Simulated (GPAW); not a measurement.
Write an ASE script for GPAW 26.7.0 that does the following.

- Task: single point
- Functional: optB88-vdW
- Potentials or basis: GPAW PAW data sets (gpaw-data 1.2.1)
- Basis: lcao:dzp
- Grid spacing: 0.16 Å
- k mesh: 9 × 9 × 1
- Occupations: fermi-dirac, width 0.05 eV
- Spin: no spin polarisation
- Mixer: pulay
- random start of the orbitals: yes
- Maxiter: 75
- older calculator (legacy_gpaw): yes
- Dipole layer: yes

The structure of NbIn2S2 lies in NbIn2S2.xyz:

```xyz
5
Lattice="3.3388606147 0.0000000000 0.0000000000 -1.6694303074 2.8915381120 0.0000000000 0.0000000000 0.0000000000 23.7456075300" Properties=species:S:1:pos:R:3 pbc="T T T"
In     0.0000000000      1.9276920554      7.5000000000
S      0.0000000000      1.9276920554     10.3078080820
Nb     1.6694303073      0.9638460566     11.8728037650
S      0.0000000000      1.9276920554     13.4377994480
In     0.0000000000      1.9276920554     16.2456075300
```

The cell isn't the ideal one: the (0 0 1) slab of NbInS2, cut from the database cell, not relaxed.

The input as run:

run.py

```python
import numpy as np
from ase.dft.bandgap import bandgap
from ase.io import read, write
from gpaw import GPAW

atoms = read('NbIn2S2.xyz')
atoms.pbc = (True, True, False)

calc = GPAW(mode='lcao',
            h=0.16,
            basis='dzp',
            xc={'name': 'optB88-vdW', 'backend': 'libvdwxc'},
            kpts={'size': (9, 9, 1), 'gamma': True},
            occupations={'name': 'fermi-dirac', 'width': 0.05},
            convergence={'density': 1e-05, 'energy': 1e-05},
            random=True,
            maxiter=75,
            legacy_gpaw=True,
            poissonsolver={'dipolelayer': 'xy'},
            txt='gpaw.txt')
atoms.calc = calc
energy = atoms.get_potential_energy()
forces = atoms.get_forces()
calc.write('gs.gpw')
write('result.traj', atoms)
print(f'Energy: {energy:.6f} eV')
print('Forces (eV/A):')
print(forces.round(4))
print('Fermi level:', round(calc.get_fermi_level(), 4), 'eV')
print(f'Gap: {bandgap(calc)[0]:.4f} eV, direct: {bandgap(calc, direct=True)[0]:.4f} eV')

v = calc.get_electrostatic_potential().mean(axis=(0, 1))
z = np.arange(len(v)) * atoms.cell[2, 2] / len(v)
ef = calc.get_fermi_level()
np.savetxt('planar.dat', np.c_[z, v], fmt='%.4f')
below, above = np.interp([1.5, atoms.cell[2, 2] - 1.5], z, v) - ef
print(f'Work functions: bottom {below:.4f} eV, top {above:.4f} eV')
print('Dipole moment:', *calc.get_dipole_moment().round(5), 'e A')
```

Potentials or basis: GPAW PAW data sets (gpaw-data 1.2.1), lcao:dzp.

The run is started by

```console
$ OMP_NUM_THREADS=1 python run.py
```

Results of the run:

```json
{
  "Largest force": "0.512 eV/Å",
  "Band gap on the k mesh": "none (metal or under the smearing width)",
  "Dipole across the slab": "0.00 e·Å",
  "Work function of the upper face": "3.68 eV",
  "Work function of the lower face": "3.68 eV"
}
```

Caveat: the real-space grid adds noise to forces; the PAW data sets were made with another functional, which shifts forces and pressure a little; the basis of atomic orbitals isn't converged, which shifts pressures, moduli and gaps.

Run time: 4.5 min on 1 thread of Intel(R) Xeon(R) 6975P-C (Granite Rapids), on a shared host, peak memory 0.44 GiB.
